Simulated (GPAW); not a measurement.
Input of a GPAW 26.7.0 run:

Contents of run.py:

```python
from ase import Atoms
from ase.dft.bandgap import bandgap
from ase.io import write
from ase.units import Bohr, GPa
from gpaw import GPAW, PW, setup_paths
from gpaw.elf import elf_from_dft_calculation

setup_paths.insert(0, '.')

atoms = Atoms(['Hf', 'Te', 'Te'],
              cell=[[3.9924001523, 0.0, 0.0],
                    [-1.9962000762, 3.457519954, 0.0],
                    [0.0, 0.0, 7.03236271]],
              scaled_positions=[[0.0, 0.0, 0.0],
                                [0.6666666667, 0.3333333333, 0.75269935],
                                [0.3333333333, 0.6666666667, 0.24730065]],
              pbc=True)

calc = GPAW(mode=PW(600),
            xc='PBEsol',
            kpts={'size': (8, 8, 4), 'gamma': True},
            occupations={'name': 'fermi-dirac', 'width': 0.05},
            nbands=24,
            convergence={'density': 1e-05, 'energy': 1e-05},
            maxiter=150,
            txt='gpaw.txt')
atoms.calc = calc
energy = atoms.get_potential_energy()
forces = atoms.get_forces()
stress = atoms.get_stress()
calc.write('gs.gpw')
write('result.traj', atoms)
print(f'Energy: {energy:.6f} eV')
print('Forces (eV/A):')
print(forces.round(4))
print('Stress (GPa):', (stress / GPa).round(3))
print('Fermi level:', round(calc.get_fermi_level(), 4), 'eV')
print(f'Gap: {bandgap(calc)[0]:.4f} eV, direct: {bandgap(calc, direct=True)[0]:.4f} eV')

# fields on the real-space grid
write('density.cube', atoms, data=calc.get_pseudo_density() * Bohr**3)
write('potential.cube', atoms, data=calc.get_electrostatic_potential())
write('elf.cube', atoms, data=elf_from_dft_calculation(calc).data)
```

Potentials or basis: PAW data sets generated in the run's folder for this functional, pw.

Run with:

```bash
$ gpaw-setup -f PBEsol Hf Te
$ OMP_NUM_THREADS=1 python run.py
```

Problem. Estimate the largest force.

Solution. 0.026 eV/Å.

Problem. Predict the pressure.

Solution. -2.2 GPa.

Problem. Predict the band gap on the k mesh.

Solution. None (metal or under the smearing width).

Forces on the atoms (eV/Å):
```
Hf   0.000  0.000  0.000
Te   0.000  0.000  0.026
Te   0.000  0.000 -0.026
```

Caveat: this functional lacks dispersion, which binds the layers, so the pressure and a relaxed spacing across them are unreliable. Spin-orbit coupling is left out, which matters for the levels of Hf, Te.

Cost: the PBEsol single point behind this (3 atoms in its input) took 55 s of wall time on one thread of Intel Xeon Platinum 8259CL (Skylake/Cascade Lake). The host was shared, so the time is rough.
